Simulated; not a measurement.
Input and command of a calculation (plane waves; scalar-relativistic PAW potentials unless the input names others):

```yaml
crystal:
  lattice:
    - [-2.5133692696, 2.5133692696, 3.6893906705]
    - [2.5133692696, -2.5133692696, 3.6893906705]
    - [2.5133692696, 2.5133692696, -3.6893906705]
  atoms:
    - { symbol: Si, position: [-0.0022244044, -0.0022244044, 0.0] }
    - { symbol: Si, position: [0.7522244044, 0.2522244044, 0.5] }
    - { symbol: O, position: [0.9769580676, 0.625, 0.8519580676] }
    - { symbol: O, position: [0.375, 0.2070644528, 0.3320644528] }
    - { symbol: O, position: [0.7730419324, 0.125, 0.1480419324] }
    - { symbol: O, position: [0.875, 0.0429355472, 0.6679355472] }
basis:
  ecutwfc: 420
kpoints:
  mp_grid: { grid: [6, 6, 6] }
hamiltonian:
  xc: pbe
scf:
  occupations: { method: gaussian, width: 0.05 }
  mixing: { algorithm: broyden, beta: 1.0, ndim: 1, preconditioner: none }
  max_iter: 100
output:
  forces: true
  eigenvalues: true
  stress: true
```

```bash
dft run input.yaml --threads 2 --pin off --max-ram 5120MiB --backend cpu --events-out ev --progress --plain --runs-dir out
```

Abridged log:
```
Pseudopotentials: kind: paw
Pseudopotential: Si, paw, valence charge 4, recommended cutoff 420 eV (normal)
Pseudopotential: O, paw, valence charge 6, recommended cutoff 420 eV (normal)
Functional definition: PBE
Crystal: 6 atoms, lattice volume = 93.224 Å³
Basis set: ecut = 420 eV, 1849 PW (Γ), exchange–correlation on 72×72×72 points (8 copies of the dense FFT grid, shifted against one another)
Bands: 22, of which v1, the nominal top of the filled ones, is band 16 counted from 1 (15 counted from 0)
Symmetry: 4 space group operations
Space group: I212121 (ITA 24), of the structure as read, at distance tolerance 4.5e-5 Å
k-points: 46 of 216 (time reversal used)
Initial density: superposition of atomic densities (neutral atoms: chi_scale 0, normalization atom), corrected by the library's trained network
Initial wavefunctions: pseudopotential atomic-orbital guess
Functional: x = pbe(κ = 0.804, μ = 0.21951497), c = pbe(β = 0.06672455)
SCF iter   1: F=—  HF=-3548.153708 eV  |F-HF|=—  |Δ(HF+E_count)|=         —  Δρ=9.83e-4  dr2=2.68e-4  ethr=1.77e-3  ⟨swp⟩=6.9  Hψ=6051  notcnv=0  defer=4
SCF iter   2: F=—  HF=-3548.156704 eV  |F-HF|=—  |Δ(HF+E_count)|=   3.00e-3  Δρ=6.52e-4  dr2=2.91e-4  ethr=8.37e-7  ⟨swp⟩=2.9  Hψ=2552  notcnv=0  defer=41  κ⁻¹=1.0e0(r=1)
SCF iter   3: F=—  HF=-3548.156642 eV  |F-HF|=—  |Δ(HF+E_count)|=   6.19e-5  Δρ=3.65e-4  dr2=8.80e-5  ethr=8.37e-7  ⟨swp⟩=2.0  Hψ=1638  notcnv=0  defer=41  κ⁻¹=1.0e0(r=1)
SCF iter   4: F=—  HF=-3548.156618 eV  |F-HF|=—  |Δ(HF+E_count)|=   2.38e-5  Δρ=7.32e-5  dr2=3.74e-6  ethr=2.75e-7  ⟨swp⟩=2.0  Hψ=1479  notcnv=0  defer=10  κ⁻¹=1.0e0(r=1)
automatic band count: iteration 4 solves 21 bands in place of 22: the levels show a gap, and the empty bands left out lie too high to hold charge; the band table lists the bands solved (type scf.n_extra_bands for more)
SCF iter   5: F=—  HF=-3548.156617 eV  |F-HF|=—  |Δ(HF+E_count)|=   9.84e-7  Δρ=3.57e-5  dr2=8.54e-7  ethr=1.17e-8  ⟨swp⟩=2.0  Hψ=1563  notcnv=0  defer=10  κ⁻¹=1.0e0(r=1)
SCF iter   6: F=—  HF=-3548.156618 eV  |F-HF|=—  |Δ(HF+E_count)|=   4.52e-7  Δρ=5.97e-5  dr2=2.54e-6  ethr=2.67e-9  ⟨swp⟩=2.3  Hψ=1789  notcnv=0  defer=10  κ⁻¹=1.0e0(r=1)
SCF iter   7: F=—  HF=-3548.156617 eV  |F-HF|=—  |Δ(HF+E_count)|=   6.36e-7  Δρ=2.29e-5  dr2=3.69e-7  ethr=2.67e-9  ⟨swp⟩=2.0  Hψ=1679  notcnv=0  defer=10  κ⁻¹=1.0e0(r=1)
SCF iter   8: F=—  HF=-3548.156617 eV  |F-HF|=—  |Δ(HF+E_count)|=   8.34e-8  Δρ=3.07e-5  dr2=6.20e-7  ethr=1.15e-9  ⟨swp⟩=2.0  Hψ=1681  notcnv=0  defer=10  κ⁻¹=1.0e0(r=1)
SCF iter   9: F=—  HF=-3548.156617 eV  |F-HF|=—  |Δ(HF+E_count)|=   1.32e-7  Δρ=1.71e-5  dr2=2.09e-7  ethr=1.15e-9  ⟨swp⟩=2.0  Hψ=1674  notcnv=0  defer=10  κ⁻¹=1.0e0(r=1)
SCF iter  10: F=—  HF=-3548.156617 eV  |F-HF|=—  |Δ(HF+E_count)|=   1.19e-7  Δρ=2.93e-5  dr2=6.43e-7  ethr=3.13e-10  ⟨swp⟩=7.6  Hψ=4817  notcnv=0  κ⁻¹=1.0e0(r=1)
SCF iter  11: F=—  HF=-3548.156617 eV  |F-HF|=—  |Δ(HF+E_count)|=   1.48e-7  Δρ=1.27e-5  dr2=1.05e-7  ethr=6.54e-10  ⟨swp⟩=2.0  Hψ=1681  notcnv=0  κ⁻¹=1.0e0(r=1)
SCF iter  12: F=—  HF=-3548.156617 eV  |F-HF|=—  |Δ(HF+E_count)|=   4.02e-8  Δρ=1.87e-5  dr2=2.36e-7  ethr=3.13e-10  ⟨swp⟩=5.5  Hψ=4075  notcnv=0  κ⁻¹=1.0e0(r=1)
SCF iter  13: F=-3548.156617 eV  HF=-3548.156617 eV  |F-HF|=8.38e-8  |Δ(HF+E_count)|=   4.70e-8  Δρ=1.11e-5  dr2=9.20e-8  ethr=3.13e-10  ⟨swp⟩=3.1  Hψ=4157  notcnv=0
SCF 1 converged in 13 iterations: F = -3548.156617 eV  dr2 = 9.20e-8
SCF converged after 13 iterations
Stability not checked: this state was not tested for a lower state beside it, because the mixer in use, unlike msr1, does not test its closes by its own steps (another_mixer; see scf.mixing.algorithm and scf.lower_state_search)
Free energy (F): -3548.156617 eV
Harris-Foulkes:  -3548.156617 eV  (|F-HF|=8.38e-8)
Internal energy: -3548.156617 eV  (E = F + TS)
E sigma→0 (E₀):  -3548.156617 eV
Fermi energy:    3.398824 eV
--- Forces (eV/Å), atoms counted from 1 ---
  atom   1  Si     0.00000000     0.00000000     0.27957006
  atom   2  Si     0.00000000     0.00000000    -0.27957006
  atom   3  O      0.00000000    -0.49909424     0.00000000
  atom   4  O      0.46638425     0.00000000     0.00000000
  atom   5  O      0.00000000     0.49909424     0.00000000
  atom   6  O     -0.46638425     0.00000000     0.00000000
--- Stress (GPa, compression-positive) ---
        0.104911       0.000000       0.000000
        0.000000      -0.333686       0.000000
        0.000000       0.000000       0.058382
  P = ⅓ Tr σ = -0.0568 GPa (-0.568 kbar)
```

One setting here is unusual or wrong in general: mixing far too strong (scf.mixing: not typed → {"algorithm": "broyden", "beta": 1.0, "ndim": 1, "preconditioner": "none"}). For this cell it did little harm to the result: the run converged in 13 SCF iterations (reference: 6) with an energy at zero smearing within 0.01 meV/atom of the reference's, pressure -0.06 GPa, largest force 0.499 eV/Å, gap on the mesh 5.65 eV. A reference run from the same start on usual settings converged with pressure -0.06 GPa, largest force 0.499 eV/Å, gap on the mesh 5.65 eV.

The run took 6.7 s on 2 threads of Arm Neoverse V2 (shared host), peak memory 0.34 GiB.